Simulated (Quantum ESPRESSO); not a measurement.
Runs of Quantum ESPRESSO 7.5 on WO3. It takes space group Pm-3m (No. 221, cubic). The conventional cell has a = 3.806 Å, b = 3.806 Å, c = 3.806 Å, α = 90.00°, β = 90.00°, γ = 90.00°. W (site symmetry m-3m) has 6 O at 1.90 Å as nearest neighbours. O (site symmetry 4/mmm) has 2 W at 1.90 Å as nearest neighbours. The cell comes from a database or a generator and needn't be the stable form of this composition.

| level | potentials or basis | form of the LDA correlation | pressure (GPa) |
| --- | --- | --- | --- |
| AM05 | GBRV 1.5 PBE | - | 1.5 |
| BLYP | GBRV 1.5 PBE | - | (b) |
| PBEsol | GBRV 1.5 PBEsol | - | (a) |
| WC | GBRV 1.5 PBE | - | 1.9 |
| LDA | GBRV 1.5 LDA | PZ81 | -3.8 |

Alike in all rows: task dielectric tensor; no spin polarisation; cell as given; k mesh 6 × 6 × 6, shifted; cutoff (eV) 762; smearing fermi-dirac 0.05 eV.

Question: Fill in the values left out.

Answer: (a) 0.5; (b) 11.0.

Caveats: the potentials were made for another functional, which shifts forces and pressure (some runs); the cell is more than 3 GPa from zero pressure, which shifts response properties (some runs).

Time and hardware: 5 timed runs behind this (inputs of 4 atoms) took 3.4 to 3.9 min of wall time each (median 3.6 min), on one thread of Arm Neoverse V2. The hosts were shared with other jobs, which can slow a run.
